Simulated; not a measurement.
# CsHgCl3: a short molecular-dynamics run, part 2 of 2

What does CsHgCl3 do over 40 steps of 3 fs at constant energy, with velocities drawn for 2000 K? The cell is a database structure of 5 atoms, taken as it stands, without a relaxation.

DFT PBEsol, plane waves, PAW, scalar-relativistic, no spin polarisation. Earlier steps stand in the parts before.

**3. The log goes on**

Output, continued:

```text
SCF iter  16: F=—  HF=-22442.065005 eV  |F-HF|=—  |Δ(HF+E_count)|=   6.26e-8  Δρ=9.06e-6  dr2=1.73e-7  ethr=6.40e-10  ⟨swp⟩=1.1  Hψ=435  notcnv=0
SCF iter  17: F=—  HF=-22442.065005 eV  |F-HF|=—  |Δ(HF+E_count)|=   3.29e-8  Δρ=4.20e-6  dr2=3.38e-8  ethr=3.46e-10  ⟨swp⟩=2.1  Hψ=557  notcnv=0
SCF iter  18: F=—  HF=-22442.065005 eV  |F-HF|=—  |Δ(HF+E_count)|=  7.46e-10  Δρ=2.82e-6  dr2=1.30e-8  ethr=6.75e-11  ⟨swp⟩=2.3  Hψ=613  notcnv=0
SCF iter  19: F=—  HF=-22442.065005 eV  |F-HF|=—  |Δ(HF+E_count)|=   1.10e-9  Δρ=1.34e-6  dr2=5.71e-9  ethr=2.60e-11  ⟨swp⟩=1.0  Hψ=420  notcnv=0
SCF iter  20: F=-22442.065005 eV  HF=-22442.065005 eV  |F-HF|=3.88e-9  |Δ(HF+E_count)|=  4.22e-10  Δρ=1.08e-6  dr2=4.46e-9  ethr=1.00e-11  ⟨swp⟩=3.5  Hψ=1119  notcnv=0
SCF 2 converged in 20 iterations: F = -22442.065005 eV  dr2 = 4.46e-9
md step     1: t =     3.00 fs  T =  1998.3 K  F+E_penalty+E_count = -22442.06500488 eV  E_kin = 1.033209 eV  conserved = -22441.03179595 eV  (20 SCF iters)
iter 1 solved again at ethr=7.70e-6 eV; its pass at ethr=3.10e-3 eV (dr2=3.85e-3 eV) is discarded
SCF iter   1: F=—  HF=-22442.063396 eV  |F-HF|=—  |Δ(HF+E_count)|=         —  Δρ=1.68e-3  dr2=3.53e-3  ethr=7.70e-6  ⟨swp⟩=2.5  Hψ=2599  notcnv=0
preconditioner: auto → LDOS  [insulator: Δε(μ)=2.085 eV  Ē_g=11.670 eV  σ=0.001 eV  W_gap=0.77  n_scr=26 (ndim 8)  ℏωp=19.0 eV  f_vac=0.059  D(μ)=61.81/eV (n_scr^D=1574)  ε∞_Penn≈3.6  β→1.0]
SCF iter   2: F=—  HF=-22442.063069 eV  |F-HF|=—  |Δ(HF+E_count)|=   3.27e-4  Δρ=1.08e-3  dr2=2.12e-3  ethr=7.07e-6  ⟨swp⟩=3.0  Hψ=835  notcnv=0
SCF iter   3: F=—  HF=-22442.062367 eV  |F-HF|=—  |Δ(HF+E_count)|=   7.02e-4  Δρ=2.24e-4  dr2=1.00e-4  ethr=4.24e-6  ⟨swp⟩=2.3  Hψ=723  notcnv=0
SCF iter   4: F=—  HF=-22442.062379 eV  |F-HF|=—  |Δ(HF+E_count)|=   1.23e-5  Δρ=1.37e-4  dr2=2.21e-5  ethr=2.00e-7  ⟨swp⟩=2.4  Hψ=627  notcnv=0
SCF iter   5: F=—  HF=-22442.062384 eV  |F-HF|=—  |Δ(HF+E_count)|=   5.09e-6  Δρ=1.01e-4  dr2=2.96e-5  ethr=4.42e-8  ⟨swp⟩=2.0  Hψ=464  notcnv=0
SCF iter   6: F=—  HF=-22442.062387 eV  |F-HF|=—  |Δ(HF+E_count)|=   3.10e-6  Δρ=8.90e-5  dr2=2.38e-5  ethr=4.42e-8  ⟨swp⟩=1.0  Hψ=420  notcnv=0
SCF iter   7: F=—  HF=-22442.062387 eV  |F-HF|=—  |Δ(HF+E_count)|=   7.24e-7  Δρ=7.24e-5  dr2=1.67e-5  ethr=4.42e-8  ⟨swp⟩=1.0  Hψ=420  notcnv=0
SCF iter   8: F=—  HF=-22442.062389 eV  |F-HF|=—  |Δ(HF+E_count)|=   2.16e-6  Δρ=5.48e-5  dr2=9.74e-6  ethr=3.34e-8  ⟨swp⟩=1.0  Hψ=420  notcnv=0
SCF iter   9: F=—  HF=-22442.062376 eV  |F-HF|=—  |Δ(HF+E_count)|=   1.34e-5  Δρ=3.60e-5  dr2=4.06e-6  ethr=1.95e-8  ⟨swp⟩=1.0  Hψ=420  notcnv=0
SCF iter  10: F=—  HF=-22442.062378 eV  |F-HF|=—  |Δ(HF+E_count)|=   2.86e-6  Δρ=2.84e-5  dr2=2.48e-6  ethr=8.11e-9  ⟨swp⟩=1.0  Hψ=420  notcnv=0
SCF iter  11: F=—  HF=-22442.062378 eV  |F-HF|=—  |Δ(HF+E_count)|=   2.09e-7  Δρ=2.28e-5  dr2=1.45e-6  ethr=4.97e-9  ⟨swp⟩=1.0  Hψ=420  notcnv=0
SCF iter  12: F=—  HF=-22442.062378 eV  |F-HF|=—  |Δ(HF+E_count)|=   8.97e-8  Δρ=2.00e-5  dr2=1.16e-6  ethr=2.89e-9  ⟨swp⟩=1.0  Hψ=420  notcnv=0
SCF iter  13: F=—  HF=-22442.062378 eV  |F-HF|=—  |Δ(HF+E_count)|=   4.28e-8  Δρ=1.97e-5  dr2=1.11e-6  ethr=2.31e-9  ⟨swp⟩=1.0  Hψ=420  notcnv=0
SCF iter  14: F=—  HF=-22442.062378 eV  |F-HF|=—  |Δ(HF+E_count)|=   3.81e-8  Δρ=1.95e-5  dr2=1.14e-6  ethr=2.22e-9  ⟨swp⟩=1.0  Hψ=420  notcnv=0
SCF iter  15: F=—  HF=-22442.062378 eV  |F-HF|=—  |Δ(HF+E_count)|=   6.68e-8  Δρ=1.61e-5  dr2=7.26e-7  ethr=2.22e-9  ⟨swp⟩=1.0  Hψ=420  notcnv=0
SCF iter  16: F=—  HF=-22442.062378 eV  |F-HF|=—  |Δ(HF+E_count)|=   1.58e-7  Δρ=1.06e-5  dr2=2.85e-7  ethr=1.45e-9  ⟨swp⟩=1.4  Hψ=480  notcnv=0
SCF iter  17: F=—  HF=-22442.062378 eV  |F-HF|=—  |Δ(HF+E_count)|=   3.47e-8  Δρ=8.11e-6  dr2=1.54e-7  ethr=5.71e-10  ⟨swp⟩=2.1  Hψ=583  notcnv=0
SCF iter  18: F=—  HF=-22442.062378 eV  |F-HF|=—  |Δ(HF+E_count)|=   7.23e-9  Δρ=3.60e-6  dr2=2.91e-8  ethr=3.08e-10  ⟨swp⟩=1.0  Hψ=420  notcnv=0
SCF iter  19: F=—  HF=-22442.062378 eV  |F-HF|=—  |Δ(HF+E_count)|=   1.51e-9  Δρ=1.44e-6  dr2=6.95e-9  ethr=5.83e-11  ⟨swp⟩=1.0  Hψ=420  notcnv=0
SCF iter  20: F=—  HF=-22442.062378 eV  |F-HF|=—  |Δ(HF+E_count)|=  2.18e-10  Δρ=1.44e-6  dr2=7.25e-9  ethr=1.00e-11  ⟨swp⟩=4.0  Hψ=1256  notcnv=0
SCF iter  21: F=—  HF=-22442.062378 eV  |F-HF|=—  |Δ(HF+E_count)|=  3.64e-11  Δρ=1.18e-6  dr2=5.23e-9  ethr=1.39e-11  ⟨swp⟩=1.0  Hψ=420  notcnv=0
SCF iter  22: F=-22442.062378 eV  HF=-22442.062378 eV  |F-HF|=3.30e-9  |Δ(HF+E_count)|=  1.53e-10  Δρ=1.03e-6  dr2=3.78e-9  ethr=1.00e-11  ⟨swp⟩=3.0  Hψ=1021  notcnv=0
SCF 3 converged in 22 iterations: F = -22442.062378 eV  dr2 = 3.78e-9
md step     2: t =     6.00 fs  T =  1993.2 K  F+E_penalty+E_count = -22442.06237776 eV  E_kin = 1.030575 eV  conserved = -22441.03180228 eV  (22 SCF iters)
[... from here on, the SCF cycles and remarks between the steps are left out ...]
md step     3: t =     9.00 fs  T =  1984.6 K  F+E_penalty+E_count = -22442.05791174 eV  E_kin = 1.026093 eV  conserved = -22441.03181920 eV  (24 SCF iters)
md step     4: t =    12.00 fs  T =  1972.0 K  F+E_penalty+E_count = -22442.05142289 eV  E_kin = 1.019581 eV  conserved = -22441.03184178 eV  (22 SCF iters)
md step     5: t =    15.00 fs  T =  1954.9 K  F+E_penalty+E_count = -22442.04265344 eV  E_kin = 1.010785 eV  conserved = -22441.03186881 eV  (14 SCF iters)
md step     6: t =    18.00 fs  T =  1935.2 K  F+E_penalty+E_count = -22442.03216542 eV  E_kin = 1.000562 eV  conserved = -22441.03160346 eV  (11 SCF iters)
md step     7: t =    21.00 fs  T =  1913.0 K  F+E_penalty+E_count = -22442.02101442 eV  E_kin = 0.989090 eV  conserved = -22441.03192393 eV  (8 SCF iters)
md step     8: t =    24.00 fs  T =  1885.5 K  F+E_penalty+E_count = -22442.00682481 eV  E_kin = 0.974863 eV  conserved = -22441.03196224 eV  (7 SCF iters)
md step     9: t =    27.00 fs  T =  1850.9 K  F+E_penalty+E_count = -22441.98898285 eV  E_kin = 0.956984 eV  conserved = -22441.03199927 eV  (6 SCF iters)
md step    10: t =    30.00 fs  T =  1808.5 K  F+E_penalty+E_count = -22441.96710009 eV  E_kin = 0.935067 eV  conserved = -22441.03203358 eV  (7 SCF iters)
md step    11: t =    33.00 fs  T =  1757.7 K  F+E_penalty+E_count = -22441.94084648 eV  E_kin = 0.908784 eV  conserved = -22441.03206283 eV  (4 SCF iters)
md step    12: t =    36.00 fs  T =  1697.9 K  F+E_penalty+E_count = -22441.90998183 eV  E_kin = 0.877897 eV  conserved = -22441.03208437 eV  (4 SCF iters)
md step    13: t =    39.00 fs  T =  1629.1 K  F+E_penalty+E_count = -22441.87439250 eV  E_kin = 0.842297 eV  conserved = -22441.03209537 eV  (3 SCF iters)
md step    14: t =    42.00 fs  T =  1551.2 K  F+E_penalty+E_count = -22441.83413188 eV  E_kin = 0.802039 eV  conserved = -22441.03209276 eV  (3 SCF iters)
md step    15: t =    45.00 fs  T =  1464.9 K  F+E_penalty+E_count = -22441.78946211 eV  E_kin = 0.757388 eV  conserved = -22441.03207415 eV  (4 SCF iters)
md step    16: t =    48.00 fs  T =  1371.0 K  F+E_penalty+E_count = -22441.74089248 eV  E_kin = 0.708855 eV  conserved = -22441.03203724 eV  (3 SCF iters)
md step    17: t =    51.00 fs  T =  1271.1 K  F+E_penalty+E_count = -22441.68920819 eV  E_kin = 0.657228 eV  conserved = -22441.03198062 eV  (3 SCF iters)
md step    18: t =    54.00 fs  T =  1167.4 K  F+E_penalty+E_count = -22441.63548197 eV  E_kin = 0.603577 eV  conserved = -22441.03190493 eV  (3 SCF iters)
md step    19: t =    57.00 fs  T =  1062.3 K  F+E_penalty+E_count = -22441.58106038 eV  E_kin = 0.549247 eV  conserved = -22441.03181294 eV  (3 SCF iters)
md step    20: t =    60.00 fs  T =   958.9 K  F+E_penalty+E_count = -22441.52751820 eV  E_kin = 0.495809 eV  conserved = -22441.03170964 eV  (7 SCF iters)
md step    21: t =    63.00 fs  T =   860.6 K  F+E_penalty+E_count = -22441.47657791 eV  E_kin = 0.444976 eV  conserved = -22441.03160234 eV  (3 SCF iters)
md step    22: t =    66.00 fs  T =   770.7 K  F+E_penalty+E_count = -22441.42999714 eV  E_kin = 0.398497 eV  conserved = -22441.03149983 eV  (4 SCF iters)
md step    23: t =    69.00 fs  T =   692.4 K  F+E_penalty+E_count = -22441.38943391 eV  E_kin = 0.358023 eV  conserved = -22441.03141138 eV  (3 SCF iters)
md step    24: t =    72.00 fs  T =   628.5 K  F+E_penalty+E_count = -22441.35630577 eV  E_kin = 0.324960 eV  conserved = -22441.03134559 eV  (3 SCF iters)
md step    25: t =    75.00 fs  T =   580.9 K  F+E_penalty+E_count = -22441.33166313 eV  E_kin = 0.300354 eV  conserved = -22441.03130887 eV  (3 SCF iters)
md step    26: t =    78.00 fs  T =   550.8 K  F+E_penalty+E_count = -22441.31609597 eV  E_kin = 0.284792 eV  conserved = -22441.03130435 eV  (3 SCF iters)
md step    27: t =    81.00 fs  T =   538.4 K  F+E_penalty+E_count = -22441.30968800 eV  E_kin = 0.278356 eV  conserved = -22441.03133161 eV  (3 SCF iters)
md step    28: t =    84.00 fs  T =   542.8 K  F+E_penalty+E_count = -22441.31202291 eV  E_kin = 0.280636 eV  conserved = -22441.03138721 eV  (3 SCF iters)
md step    29: t =    87.00 fs  T =   562.4 K  F+E_penalty+E_count = -22441.32223729 eV  E_kin = 0.290772 eV  conserved = -22441.03146572 eV  (3 SCF iters)
md step    30: t =    90.00 fs  T =   594.8 K  F+E_penalty+E_count = -22441.33910608 eV  E_kin = 0.307545 eV  conserved = -22441.03156083 eV  (7 SCF iters)
md step    31: t =    93.00 fs  T =   637.2 K  F+E_penalty+E_count = -22441.36114194 eV  E_kin = 0.329475 eV  conserved = -22441.03166657 eV  (3 SCF iters)
md step    32: t =    96.00 fs  T =   686.4 K  F+E_penalty+E_count = -22441.38669055 eV  E_kin = 0.354912 eV  conserved = -22441.03177831 eV  (3 SCF iters)
md step    33: t =    99.00 fs  T =   739.0 K  F+E_penalty+E_count = -22441.41400876 eV  E_kin = 0.382116 eV  conserved = -22441.03189317 eV  (4 SCF iters)
md step    34: t =   102.00 fs  T =   791.6 K  F+E_penalty+E_count = -22441.44132075 eV  E_kin = 0.409311 eV  conserved = -22441.03200935 eV  (3 SCF iters)
md step    35: t =   105.00 fs  T =   840.8 K  F+E_penalty+E_count = -22441.46685714 eV  E_kin = 0.434732 eV  conserved = -22441.03212519 eV  (4 SCF iters)
md step    36: t =   108.00 fs  T =   883.2 K  F+E_penalty+E_count = -22441.48889108 eV  E_kin = 0.456653 eV  conserved = -22441.03223803 eV  (3 SCF iters)
md step    37: t =   111.00 fs  T =   915.7 K  F+E_penalty+E_count = -22441.50579362 eV  E_kin = 0.473452 eV  conserved = -22441.03234180 eV  (3 SCF iters)
md step    38: t =   114.00 fs  T =   935.5 K  F+E_penalty+E_count = -22441.51613344 eV  E_kin = 0.483708 eV  conserved = -22441.03242582 eV  (3 SCF iters)
md step    39: t =   117.00 fs  T =   940.7 K  F+E_penalty+E_count = -22441.51884247 eV  E_kin = 0.486368 eV  conserved = -22441.03247444 eV  (3 SCF iters)
iter 1 solved again at ethr=3.32e-6 eV; its pass at ethr=3.10e-3 eV (dr2=1.66e-3 eV) is discarded
SCF iter   1: F=—  HF=-22441.513934 eV  |F-HF|=—  |Δ(HF+E_count)|=         —  Δρ=1.20e-3  dr2=1.57e-3  ethr=3.32e-6  ⟨swp⟩=3.0  Hψ=2534  notcnv=0
preconditioner: auto → Resta (q_TF=auto, 2.245 Å⁻¹)  ε∞=3.6  [insulator: Δε(μ)=1.201 eV  Ē_g=11.666 eV  σ=0.001 eV  W_gap=1.00  n_scr=26 (ndim 8)  ℏωp=19.0 eV  f_vac=0.152  D(μ)=0.00/eV (n_scr^D=0)  ε∞_Penn≈3.6]
SCF iter   2: F=—  HF=-22441.513511 eV  |F-HF|=—  |Δ(HF+E_count)|=   4.23e-4  Δρ=5.56e-4  dr2=2.52e-4  ethr=3.15e-6  ⟨swp⟩=2.4  Hψ=664  notcnv=0
SCF iter   3: F=—  HF=-22441.513448 eV  |F-HF|=—  |Δ(HF+E_count)|=   6.22e-5  Δρ=1.10e-4  dr2=1.55e-5  ethr=5.05e-7  ⟨swp⟩=2.6  Hψ=715  notcnv=0
SCF iter   4: F=—  HF=-22441.513446 eV  |F-HF|=—  |Δ(HF+E_count)|=   2.52e-6  Δρ=2.51e-5  dr2=1.38e-6  ethr=3.11e-8  ⟨swp⟩=2.0  Hψ=771  notcnv=0
SCF iter   5: F=—  HF=-22441.513451 eV  |F-HF|=—  |Δ(HF+E_count)|=   5.62e-6  Δρ=7.61e-6  dr2=1.56e-7  ethr=2.76e-9  ⟨swp⟩=2.2  Hψ=692  notcnv=0
SCF iter   6: F=—  HF=-22441.513452 eV  |F-HF|=—  |Δ(HF+E_count)|=   1.58e-7  Δρ=2.00e-6  dr2=1.09e-8  ethr=3.12e-10  ⟨swp⟩=2.0  Hψ=666  notcnv=0
SCF iter   7: F=-22441.513452 eV  HF=-22441.513452 eV  |F-HF|=1.93e-9  |Δ(HF+E_count)|=   1.49e-8  Δρ=8.63e-7  dr2=2.13e-9  ethr=1.00e-11  ⟨swp⟩=4.6  Hψ=1485  notcnv=0
SCF 41 converged in 7 iterations: F = -22441.513452 eV  dr2 = 2.13e-9
md step    40: t =   120.00 fs  T =   930.3 K  F+E_penalty+E_count = -22441.51345167 eV  E_kin = 0.480983 eV  conserved = -22441.03246821 eV  (7 SCF iters)
SCF converged after 7 iterations
Free energy (F): -22441.513452 eV
Harris-Foulkes:  -22441.513452 eV  (|F-HF|=1.93e-9)
Internal energy: -22441.513452 eV  (E = F + TS)
E sigma→0 (E₀):  -22441.513452 eV
Fermi energy:    3.497956 eV
--- Per-component energies (eV) ---
  E_band       = -680.049997
  E_kinetic    = 1229.847950
  E_local      = -5380.825657  (includes V_loc(G=0)·N_el)
  E_nonlocal   = 196.761751
  E_hartree    = 2240.835036
  E_xc         = -709.063525
  E_vxc        = -751.239755  (∫ρ·V_xc dr)
  E_paw        = -16709.589169  (= ΣΔE_a)
  E_vpaw       = -456.266432  (= ΣTr[D̂ρ^β])
  E_aug_tail   = 0.001169  (compensation charges beyond the density's cutoff)
  E_ewald      = -3310.189115
  E_core_change = 0.708108  (= ΣΔE_core)
  E_smearing   = -0.000000  (= −TS)
  E_closure    = 0.000000  (closes the sum)
  Σ components = -22441.513452   (vs F -22441.513452, Δ=0.00e0)
--- Forces (eV/Å), atoms counted from 1 ---
  atom   1  Cs    -0.67027361     0.42421610     0.43646959
  atom   2  Hg     0.07990222     0.43378067     0.09746260
  atom   3  Cl    -0.20320772    -0.27015026     0.27800977
  atom   4  Cl     0.58261129    -0.58476234    -0.09918182
  atom   5  Cl     0.21096084    -0.00308865    -0.71276419
  max |Σ_I F_I| component: 6.99e-6 eV/Å
--- MD trajectory: 40 steps, t = 0.0 → 120.0 fs ---
  final state: T = 930.3 K   F+E_penalty+E_count = -22441.51345167 eV   E_kin = 0.480983 eV
  conserved energy: peak-to-peak 1.170e-3 eV (2.340e-4 eV/atom) over 120.0 fs
```

It took 2.3 min on 2 threads of Arm Neoverse V1, shared host; peak memory 0.42 GiB.

**4. Frames and traces**

The trajectory, every 3 steps (energies from step 0); msd is the mean square displacement from the start, the centre of mass held:

```csv
time (fs),T (K),potential energy change (meV/atom),total energy change (meV/atom),msd Cl (Å²),msd Cs (Å²),msd Hg (Å²)
0.0,2000,0.0,0.00,0.000,0.000,0.000
9.0,1985,1.6,-0.01,0.012,0.002,0.000
18.0,1935,6.7,0.04,0.048,0.007,0.002
27.0,1851,15.4,-0.04,0.106,0.016,0.004
36.0,1698,31.2,-0.06,0.183,0.028,0.007
45.0,1465,55.3,-0.06,0.274,0.044,0.011
54.0,1167,86.1,-0.02,0.370,0.062,0.016
63.0,861,117.9,0.04,0.461,0.082,0.021
72.0,629,141.9,0.09,0.534,0.103,0.026
81.0,538,151.2,0.09,0.581,0.125,0.032
90.0,595,145.4,0.05,0.601,0.148,0.038
99.0,739,130.4,-0.02,0.597,0.170,0.044
108.0,883,115.4,-0.09,0.575,0.192,0.050
117.0,941,109.4,-0.14,0.545,0.213,0.057
120.0,930,110.5,-0.13,0.534,0.220,0.059
```

time (fs), T (K) and a bar:
```
      0.0       2000 ##############################
      6.0       1993 ##############################
      9.0       1985 ##############################
     15.0       1955 #############################
     21.0       1913 ############################
     27.0       1851 ###########################
     30.0       1808 ##########################
     36.0       1698 ########################
     42.0       1551 #####################
     48.0       1371 #################
     51.0       1271 ###############
     57.0       1062 ###########
     63.0        861 #######
     69.0        692 ###
     72.0        629 ##
     78.0        551 
     84.0        543 
     90.0        595 #
     93.0        637 ##
     99.0        739 ####
    105.0        841 ######
    111.0        916 ########
    114.0        936 ########
    120.0        930 ########
```

**5. Frames from the trajectory**

Extended XYZ, with forces in eV/Å:

```xyz
5
Lattice="5.442 0.000 0.000 0.000 5.442 0.000 0.000 0.000 5.442" Properties=species:S:1:pos:R:3:forces:R:3 pbc="T T T" time_fs=15.0 T=1955 dE=0.0232
Cs    0.035   -0.060   -0.013   -0.007    0.033    0.009
Hg    2.693    2.701    2.710    0.008    0.065    0.010
Cl   -0.022    2.817    2.699    0.065   -0.018    0.011
Cl    2.606    0.062    2.841    0.046   -0.007   -0.056
Cl    2.881    2.900    0.013   -0.112   -0.073    0.026
5
Lattice="5.442 0.000 0.000 0.000 5.442 0.000 0.000 0.000 5.442" Properties=species:S:1:pos:R:3:forces:R:3 pbc="T T T" time_fs=30.0 T=1808 dE=0.0988
Cs    0.071   -0.119   -0.026    0.025    0.132    0.050
Hg    2.666    2.681    2.699    0.039    0.107   -0.033
Cl   -0.041    2.913    2.678    0.117   -0.040    0.036
Cl    2.494    0.124    2.958    0.108    0.019   -0.126
Cl    3.035    3.075    0.028   -0.289   -0.217    0.073
5
Lattice="5.442 0.000 0.000 0.000 5.442 0.000 0.000 0.000 5.442" Properties=species:S:1:pos:R:3:forces:R:3 pbc="T T T" time_fs=45.0 T=1465 dE=0.2764
Cs    0.107   -0.176   -0.038    0.144    0.344    0.146
Hg    2.639    2.663    2.687    0.111    0.232   -0.109
Cl   -0.052    3.006    2.659    0.159   -0.090    0.076
Cl    2.389    0.186    3.067    0.252    0.030   -0.264
Cl    3.169    3.237    0.048   -0.666   -0.516    0.152
5
Lattice="5.442 0.000 0.000 0.000 5.442 0.000 0.000 0.000 5.442" Properties=species:S:1:pos:R:3:forces:R:3 pbc="T T T" time_fs=60.0 T=959 dE=0.5384
Cs    0.145   -0.228   -0.047    0.318    0.610    0.295
Hg    2.613    2.648    2.674    0.194    0.394   -0.231
Cl   -0.054    3.093    2.644    0.166   -0.153    0.126
Cl    2.300    0.251    3.159    0.449    0.005   -0.436
Cl    3.263    3.366    0.077   -1.127   -0.856    0.246
5
Lattice="5.442 0.000 0.000 0.000 5.442 0.000 0.000 0.000 5.442" Properties=species:S:1:pos:R:3:forces:R:3 pbc="T T T" time_fs=75.0 T=581 dE=0.7342
Cs    0.188   -0.269   -0.052    0.328    0.712    0.456
Hg    2.589    2.636    2.659    0.266    0.594   -0.406
Cl   -0.046    3.171    2.638    0.137   -0.213    0.177
Cl    2.238    0.315    3.225    0.632   -0.096   -0.562
Cl    3.289    3.444    0.121   -1.363   -0.996    0.334
5
Lattice="5.442 0.000 0.000 0.000 5.442 0.000 0.000 0.000 5.442" Properties=species:S:1:pos:R:3:forces:R:3 pbc="T T T" time_fs=90.0 T=595 dE=0.7268
Cs    0.236   -0.299   -0.049    0.025    0.562    0.560
Hg    2.568    2.631    2.640    0.305    0.799   -0.600
Cl   -0.030    3.236    2.642    0.069   -0.251    0.220
Cl    2.214    0.373    3.257    0.711   -0.306   -0.534
Cl    3.234    3.462    0.185   -1.109   -0.805    0.354
5
Lattice="5.442 0.000 0.000 0.000 5.442 0.000 0.000 0.000 5.442" Properties=species:S:1:pos:R:3:forces:R:3 pbc="T T T" time_fs=105.0 T=841 dE=0.5990
Cs    0.285   -0.320   -0.037   -0.380    0.400    0.551
Hg    2.551    2.635    2.614    0.258    0.840   -0.590
Cl   -0.010    3.286    2.660   -0.048   -0.263    0.254
Cl    2.233    0.412    3.258    0.671   -0.544   -0.337
Cl    3.113    3.432    0.270   -0.502   -0.433    0.123
5
Lattice="5.442 0.000 0.000 0.000 5.442 0.000 0.000 0.000 5.442" Properties=species:S:1:pos:R:3:forces:R:3 pbc="T T T" time_fs=120.0 T=930 dE=0.5524
Cs    0.327   -0.335   -0.016   -0.670    0.424    0.436
Hg    2.536    2.647    2.582    0.080    0.434    0.097
Cl    0.007    3.320    2.693   -0.203   -0.270    0.278
Cl    2.293    0.419    3.238    0.583   -0.585   -0.099
Cl    2.961    3.376    0.359    0.211   -0.003   -0.713
```

**6. Results**

What follows sums up all 2 parts.

| quantity | value |
| --- | --- |
| length | 40 steps of 3 fs |
| temperature, first and last step | 2000 and 930 K |
| temperature, second half | mean 742 K, from 538 to 959 K |
| potential energy, second half | +130 meV/atom from the start |
| largest change of the total energy | 0.14 meV/atom |
| mean square displacement, second half | Cl 0.556, Cs 0.148, Hg 0.038 Å² |

What this shows: The temperature starts at 2000 K and averages 742 K in the second half, where it ranges from 538 to 959 K. The total energy strays from its start by at most 0.14 meV/atom, 0.1 % of the mean kinetic energy, so a step of 3 fs is short enough over this time. The farthest move is 0.93 Å against a mean nearest distance of 2.7 Å: a large displacement, and the run is too short to tell whether atoms leave their places. Settings off the usual here: scf.occupations.method, scf.occupations.width, hamiltonian.xc, scf.initial_density.chi_scale. Averages from a run of 120 fs with 5 atoms are rough.
